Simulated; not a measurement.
A plane-wave DFT run (scalar-relativistic PAW potentials unless the input names others): input and command.

```yaml
crystal:
  lattice:
    - [5.6946403424, 0.0, 0.0]
    - [0.0, 5.6946403424, 0.0]
    - [0.0, 0.0, 5.6946403424]
  atoms:
    - { symbol: Fe, position: [0.7498745975, 0.7498745975, 0.7498745975], spin: 3.09 }
    - { symbol: Fe, position: [0.2501254025, 0.7498745975, 0.7498745975], spin: 3.09 }
    - { symbol: Fe, position: [0.2501254025, 0.2501254025, 0.2501254025], spin: 3.09 }
    - { symbol: Fe, position: [0.7498745975, 0.2501254025, 0.7498745975], spin: 3.09 }
    - { symbol: Fe, position: [0.7498745975, 0.7498745975, 0.2501254025], spin: 3.09 }
    - { symbol: Fe, position: [0.7498745975, 0.2501254025, 0.2501254025], spin: 3.09 }
    - { symbol: Fe, position: [0.2501254025, 0.2501254025, 0.7498745975], spin: 3.09 }
    - { symbol: Fe, position: [0.2501254025, 0.7498745975, 0.2501254025], spin: 3.09 }
    - { symbol: Fe, position: [0.0, 0.0, 0.0], spin: 2.71 }
    - { symbol: Co, position: [0.0, 0.5, 0.5], spin: 2.02 }
    - { symbol: Co, position: [0.5, 0.0, 0.0], spin: 2.03 }
    - { symbol: Co, position: [0.5, 0.5, 0.0], spin: 2.02 }
    - { symbol: Co, position: [0.5, 0.0, 0.5], spin: 2.02 }
    - { symbol: Co, position: [0.0, 0.0, 0.5], spin: 2.03 }
    - { symbol: Co, position: [0.5, 0.5, 0.5], spin: 2.02 }
    - { symbol: Co, position: [0.0, 0.5, 0.0], spin: 2.03 }
basis:
  ecutwfc: 420
kpoints:
  mp_grid: { grid: [6, 6, 6] }
hamiltonian:
  xc: pbe
scf:
  occupations: { method: gaussian, width: 0.1 }
  lower_state_search: "off"
output:
  forces: true
  eigenvalues: true
  stress: true
magnetization:
  spin_polarized: true
accuracy: high
```

```bash
dft run input.yaml --threads 4 --pin off --max-ram 10240MiB --backend cpu --events-out ev --progress --plain --runs-dir out
```

Abridged log:
```
Basis set: ecut = 420 eV, 3695 PW (Γ), exchange–correlation on 90×90×90 points (8 copies of the dense FFT grid, shifted against one another)
Bands: 183, of which v1, the nominal top of the filled ones, is band 132 counted from 1 (131 counted from 0)
Symmetry: 48 space group operations
k-points: 20 of 216
SCF iter   1: F=—  HF=-76206.454685 eV  |F-HF|=—  |Δ(HF+E_count)|=         —  Δρ=6.36e-2 (↑3.43e-2 ↓6.36e-2) dr2=1.23e1  dr2_m=1.29e0  M=37.229 μB ∫|m|=37.549 μB  β_m=0.30  ethr=3.10e-3  ⟨swp⟩=4.7  Hψ=22335  notcnv=0  defer=244
spin=Collinear: Kerker preconditioning applied to the charge; magnetization (m = ρ↑ − ρ↓) channel mixes plain (no charge-response kernel on spin).
SCF iter   2: F=—  HF=-76207.814247 eV  |F-HF|=—  |Δ(HF+E_count)|=    1.36e0  Δρ=8.94e-2 (↑2.51e-2 ↓8.94e-2) dr2=1.62e1  dr2_m=2.41e0  M=36.907 μB ∫|m|=37.581 μB  β_m=0.30  ethr=3.10e-3  ⟨swp⟩=2.4  Hψ=10730  notcnv=0  defer=991
SCF iter   3: F=—  HF=-76207.794085 eV  |F-HF|=—  |Δ(HF+E_count)|=   2.02e-2  Δρ=3.25e-2 (↑1.14e-2 ↓3.25e-2) dr2=2.10e0  dr2_m=4.51e-1  M=37.057 μB ∫|m|=37.936 μB  β_m=0.30  ethr=3.10e-3  ⟨swp⟩=2.0  Hψ=8744  notcnv=0  defer=991
SCF iter   4: F=—  HF=-76207.937570 eV  |F-HF|=—  |Δ(HF+E_count)|=   1.43e-1  Δρ=1.60e-2 (↑1.14e-2 ↓1.60e-2) dr2=2.18e-1  dr2_m=2.65e-1  M=36.964 μB ∫|m|=38.105 μB  β_m=0.30  ethr=8.00e-4  ⟨swp⟩=2.0  Hψ=9141  notcnv=0  defer=1001
SCF iter   5: F=—  HF=-76208.167415 eV  |F-HF|=—  |Δ(HF+E_count)|=   2.30e-1  Δρ=1.19e-2 (↑9.72e-3 ↓1.19e-2) dr2=7.06e-2  dr2_m=1.71e-1  M=36.921 μB ∫|m|=38.248 μB  β_m=0.30  ethr=8.29e-5  ⟨swp⟩=2.0  Hψ=9660  notcnv=0  defer=1001
SCF iter   6: F=—  HF=-76208.332889 eV  |F-HF|=—  |Δ(HF+E_count)|=   1.65e-1  Δρ=1.06e-2 (↑8.91e-3 ↓1.06e-2) dr2=7.93e-2  dr2_m=1.40e-1  M=36.879 μB ∫|m|=38.370 μB  β_m=1.00  ethr=2.68e-5  ⟨swp⟩=2.0  Hψ=11282  notcnv=0  defer=1001
SCF iter   7: F=—  HF=-76208.447478 eV  |F-HF|=—  |Δ(HF+E_count)|=   1.15e-1  Δρ=4.35e-3 (↑4.35e-3 ↓3.43e-3) dr2=3.93e-2  dr2_m=1.58e-2  M=36.816 μB ∫|m|=38.708 μB  β_m=1.00  ethr=2.68e-5  ⟨swp⟩=2.0  Hψ=12315  notcnv=0  defer=1001
SCF iter   8: F=—  HF=-76208.473281 eV  |F-HF|=—  |Δ(HF+E_count)|=   2.58e-2  Δρ=2.47e-3 (↑2.47e-3 ↓1.04e-3) dr2=1.54e-2  dr2_m=2.23e-3  M=36.816 μB ∫|m|=38.821 μB  β_m=1.00  ethr=1.49e-5  ⟨swp⟩=1.5  Hψ=7820  notcnv=0  defer=1000
   ...
SCF iter  18: F=—  HF=-76208.526008 eV  |F-HF|=—  |Δ(HF+E_count)|=   6.66e-7  Δρ=7.77e-6 (↑7.77e-6 ↓6.73e-6) dr2=2.50e-7  dr2_m=3.18e-8  M=36.892 μB ∫|m|=38.991 μB  β_m=0.77  ethr=8.97e-10  ⟨swp⟩=2.0  Hψ=8909  notcnv=0  defer=1000
SCF iter  19: F=—  HF=-76208.526008 eV  |F-HF|=—  |Δ(HF+E_count)|=   4.95e-8  Δρ=1.25e-5 (↑4.52e-6 ↓1.25e-5) dr2=4.01e-7  dr2_m=3.35e-8  M=36.892 μB ∫|m|=38.991 μB  β_m=0.56  ethr=3.80e-11  ⟨swp⟩=9.5  Hψ=32399  notcnv=0
SCF iter  20: F=-76208.526008 eV  HF=-76208.526008 eV  |F-HF|=2.58e-8  |Δ(HF+E_count)|=   1.84e-8  Δρ=3.43e-6 (↑2.20e-6 ↓3.43e-6) dr2=3.06e-8  dr2_m=4.49e-9  M=36.892 μB ∫|m|=38.991 μB  β_m=0.59  ethr=3.80e-11  ⟨swp⟩=2.0  Hψ=20239  notcnv=0
SCF iter  21: F=—  HF=-76208.526008 eV  |F-HF|=—  |Δ(HF+E_count)|=  6.84e-10  Δρ=3.04e-6 (↑1.28e-6 ↓3.04e-6) dr2=2.36e-8  dr2_m=2.75e-9  M=36.892 μB ∫|m|=38.991 μB  β_m=0.54  ethr=1.16e-11  ⟨swp⟩=2.0  Hψ=7737  notcnv=0
SCF iter  22: F=—  HF=-76208.526008 eV  |F-HF|=—  |Δ(HF+E_count)|=  2.04e-10  Δρ=3.64e-6 (↑1.06e-6 ↓3.64e-6) dr2=3.20e-8  dr2_m=3.85e-9  M=36.892 μB ∫|m|=38.991 μB  β_m=0.43  ethr=8.97e-12  ⟨swp⟩=1.9  Hψ=7892  notcnv=0
SCF iter  23: F=—  HF=-76208.526008 eV  |F-HF|=—  |Δ(HF+E_count)|=  9.31e-10  Δρ=1.88e-6 (↑5.59e-7 ↓1.88e-6) dr2=9.55e-9  dr2_m=9.80e-10  M=36.892 μB ∫|m|=38.991 μB  β_m=0.31  ethr=8.97e-12  ⟨swp⟩=1.0  Hψ=6318  notcnv=0
SCF iter  24: F=—  HF=-76208.526008 eV  |F-HF|=—  |Δ(HF+E_count)|=  4.80e-10  Δρ=4.19e-7 (↑2.62e-7 ↓4.19e-7) dr2=5.54e-10  dr2_m=4.26e-11  M=36.892 μB ∫|m|=38.991 μB  β_m=0.27  ethr=3.63e-12  ⟨swp⟩=1.5  Hψ=6608  notcnv=0
SCF iter  25: F=-76208.526008 eV  HF=-76208.526008 eV  |F-HF|=4.37e-11  |Δ(HF+E_count)|=  5.82e-11  Δρ=1.86e-7 (↑8.27e-8 ↓1.86e-7) dr2=6.46e-11  dr2_m=1.39e-11  M=36.892 μB ∫|m|=38.991 μB  ethr=1.00e-12  ⟨swp⟩=3.0  Hψ=18065  notcnv=0
SCF 1 converged in 25 iterations: F = -76208.526008 eV  dr2 = 6.46e-11
SCF converged after 25 iterations
Magnetization: 36.8917 μB (149.9458 up, 113.0542 down)
Absolute magnetization: 38.9947 μB (∫|ρ↑−ρ↓|, with the PAW one-centre terms)
Spin contamination: 0.6602 ħ² per cell (⟨S²⟩ above its minimum at these occupations)
Per-site moments (μB) at R_I (Å): [(2.79911044, 1.01665356), (2.79911044, 1.01665356), (2.79911044, 1.01665356), (2.79911044, 1.01665356), (2.79911044, 1.01665356), (2.79911044, 1.01665356), (2.79911044, 1.01665356), (2.79911044, 1.01665356), (2.46621202, 1.01767400), (1.83150317, 1.01699382), (1.83817033, 1.01733397), (1.83150317, 1.01699382), (1.83150317, 1.01699382), (1.83817033, 1.01733397), (1.83540282, 1.01665356), (1.83817033, 1.01733397)]
Free energy (F): -76208.526008 eV
Harris-Foulkes:  -76208.526008 eV  (|F-HF|=4.37e-11)
Internal energy: -76208.488963 eV  (E = F + TS)
E sigma→0 (E₀):  -76208.507485 eV
Entropy (-TS):   -0.037045 eV (-2.315 meV/atom)
Fermi energy:    18.267516 eV
--- Forces (eV/Å), atoms counted from 1 ---
  atom   1  Fe     0.00055187     0.00055187     0.00055187
  atom   2  Fe    -0.00055187     0.00055187     0.00055187
  atom   3  Fe    -0.00055187    -0.00055187    -0.00055187
  atom   4  Fe     0.00055187    -0.00055187     0.00055187
  atom   5  Fe     0.00055187     0.00055187    -0.00055187
  atom   6  Fe     0.00055187    -0.00055187    -0.00055187
  atom   7  Fe    -0.00055187    -0.00055187     0.00055187
  atom   8  Fe    -0.00055187     0.00055187    -0.00055187
  atom   9  Fe     0.00000000     0.00000000     0.00000000
  atom  10  Co     0.00000000     0.00000000     0.00000000
  atom  11  Co     0.00000000     0.00000000     0.00000000
  atom  12  Co     0.00000000     0.00000000     0.00000000
  atom  13  Co     0.00000000     0.00000000     0.00000000
  atom  14  Co     0.00000000     0.00000000     0.00000000
  atom  15  Co     0.00000000     0.00000000     0.00000000
  atom  16  Co     0.00000000     0.00000000     0.00000000
--- Stress (GPa, compression-positive) ---
        0.027260       0.000000       0.000000
        0.000000       0.027260       0.000000
        0.000000       0.000000       0.027260
  P = ⅓ Tr σ = 0.0273 GPa (0.273 kbar)
```

Apart from outputs, empty bands and the relaxation, which only the reference makes, the input differs from a reference run on usual settings in accuracy: not typed → "high"; scf.lower_state_search: not typed → "off". The reference, at the same geometry, ended its own course with pressure 0.03 GPa, largest force 0.001 eV/Å, no gap on the mesh. This run converged in 25 SCF iterations with an energy at zero smearing within 0.01 meV/atom of the reference's, pressure 0.03 GPa, largest force 0.001 eV/Å, no gap on the mesh.

It took 2.7 min on 4 threads of Intel(R) Xeon(R) Processor @ 2.50GHz (Skylake/Cascade Lake), on a shared host, peak memory 1.7 GiB.